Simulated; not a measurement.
**Relaxation: TiNCl**

The input file (plane waves):

```yaml
crystal:
  lattice:
    - [3.9893079, 0.0, 0.0]
    - [0.0, 3.30128655, 0.0]
    - [0.0, 0.0, 7.90667248]
  atoms:
    - { symbol: Cl, position: [0.0, 0.0, 0.33], spin: 0.0 }
    - { symbol: Cl, position: [0.5, 0.5, 0.67], spin: 0.0 }
    - { symbol: "N", position: [0.0, 0.0, 0.95], spin: 0.0 }
    - { symbol: "N", position: [0.5, 0.5, 0.05], spin: 0.0 }
    - { symbol: Ti, position: [0.0, 0.5, 0.1], spin: 1.0 }
    - { symbol: Ti, position: [0.5, 0.0, 0.9], spin: 1.0 }
kpoints:
  mp_grid: { grid: [5, 6, 3], shift: [0, 0, 0] }
magnetization:
  spin_polarized: true
scf:
  occupations: { method: gaussian, width: 0.0105 }
  lower_state_search: "off"
hamiltonian:
  pseudopotentials: { kind: paw }
  xc: pbe
basis:
  ecutwfc: 420
  fft_grid_basis: typed
relax:
  max_steps: 60
output:
  forces: true
  stress: true
  eigenvalues: true
  bader: true
  populations: true
  elf: true
  write_potential: true
  volumetric_format: npy
  dos:
    e_range: [-12, 8]
    de: 0.05
    projected: { site_lists: { Cl: [Cl], "N": ["N"], Ti: [Ti] } }
checkpoint:
  read: saved_state
```

Launch command:

```bash
dft run input.yaml --threads 2 --pin off --max-ram 4096MiB --backend cpu --events-out ev --progress --plain --runs-dir out
```

Origin of the cell: a database entry, scaled a little.

The saved state is a converged single point of the same cell.

Steps:

```tsv
step	ΔF (meV/atom)	max force component (eV/Å)	SCF iterations	step was
1	0.0	0.767	13	accepted
2	-5.1	0.184	7	accepted
3	-5.7	0.084	7	accepted
4	-5.8	0.016	6	accepted
5	-5.8	0.001	7	accepted
```

The starting structure.

Space group Pmmn (No. 59); the run's cell has a = 3.989 Å, b = 3.301 Å, c = 7.907 Å, α = 90.00°, β = 90.00°, γ = 90.00°. Shortest distances: N–Ti 2.03 Å, Cl–Ti 2.46 Å, N–N 2.71 Å, Cl–N 3.00 Å, Ti–Ti 3.03 Å, Cl–Cl 3.30 Å.

After:

Space group Pmmn (No. 59); the run's cell has a = 3.989 Å, b = 3.301 Å, c = 7.907 Å, α = 90.00°, β = 90.00°, γ = 90.00°. Shortest distances: N–Ti 2.00 Å, Cl–Ti 2.47 Å, N–N 2.70 Å, Cl–N 2.96 Å, Ti–Ti 2.99 Å, Cl–Cl 3.30 Å.

```
CELL_PARAMETERS angstrom
3.98931 0.00000 0.00000
0.00000 3.30129 0.00000
0.00000 0.00000 7.90667
ATOMIC_POSITIONS crystal
Cl 0.00000 0.00000 0.32679
Cl 0.50000 0.50000 0.67321
N 0.00000 0.00000 0.95189
N 0.50000 0.50000 0.04811
Ti 0.00000 0.50000 0.09495
Ti 0.50000 0.00000 0.90505
```

```yaml
Free_energy_lowered_by: 5.8 meV/atom
Final_pressure: -0.50 GPa
Relaxation_steps_listed: 5
Formation_energy_elements_under_the_same_functional_gases_as_molecules_uncorrected: -1.562 eV/atom
```

Caveats: a starting moment was lost; the SCF threshold is looser than advised for a stress; the relaxation held the start's symmetry, so the end may be a saddle point.

Time: 110 s of wall time on 2 CPU thread(s) of a shared host, from a saved density.
